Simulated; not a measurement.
Start of a relaxation, C put at a top O site (TiO2, P4_2/mnm (No. 136), (1 0 0) face):

```
CELL_PARAMETERS angstrom
2.93899 0.00000 0.00000
0.00000 4.59125 0.00000
0.00000 0.00000 27.68261
ATOMIC_POSITIONS crystal
O 0.50000 0.19556 0.30705
Ti 0.00000 0.00000 0.33949
O 0.50000 0.80444 0.37192
O 0.00000 0.30444 0.38998
Ti 0.50000 0.50000 0.42241
O 0.00000 0.69556 0.45485
O 0.50000 0.19279 0.47427
Ti 0.00000 0.01040 0.50655
O 0.50000 0.78614 0.53788
O 0.00000 0.26399 0.55884
Ti 0.50000 0.52182 0.58744
O 0.00000 0.62784 0.62300
C 0.00000 0.62784 0.67429
```

Level of theory: DFT PBEsol, scalar-relativistic, plane waves, PAW. Settings: cutoff 420 eV, Γ-centred mesh 9×6×1 on the computed 13-atom cell, Gaussian smearing of 0.05 eV; collinear spin from starting moments 0 0 0 0 0 0 0 0 0 0 0 0 2 μB. A dipole correction removes the field between periodic images along c.

Atoms 1, 2, 3, 4, 5, 6 (counted from 1) are held. The cell is fixed. Force threshold 0.03 eV/Å.

Task: Where does it end?

Result: The energy falls by 2.694 eV in 41 steps, to:

```
CELL_PARAMETERS angstrom
2.93899 0.00000 0.00000
0.00000 4.59125 0.00000
0.00000 0.00000 27.68261
ATOMIC_POSITIONS crystal
O 0.50000 0.19556 0.30705
Ti 0.00000 0.00000 0.33949
O 0.50000 0.80444 0.37192
O 0.00000 0.30444 0.38998
Ti 0.50000 0.50000 0.42241
O 0.00000 0.69556 0.45485
O 0.50000 0.20407 0.47561
Ti 0.00000 0.98968 0.50405
O 0.50000 0.79955 0.53801
O 0.00000 0.30208 0.56406
Ti 0.50000 0.58792 0.59859
O 0.00000 0.92104 0.61972
C 0.00000 0.21027 0.61140
```

The end is the local minimum or symmetric point that this start leads to. Slab atoms move by up to 1.3 Å, so the face has restacked or been rebuilt, and the fall in energy includes that.

Wall times: PBEsol cell relaxation (6 atoms), 35 s on one thread; PBEsol relaxation (2 runs, 12 to 13 atoms), 3 to 72 min each on 2 threads. They ran on various Arm Neoverse and Intel Xeon processors. Launch command of the longest: `dft run input.yaml --threads 2 --pin off --max-ram 5120MiB --backend cpu --events-out ev --progress --plain --runs-dir out`. Each time covers all that its run computed. The hosts were shared, so the times are rough. The program was a development build.
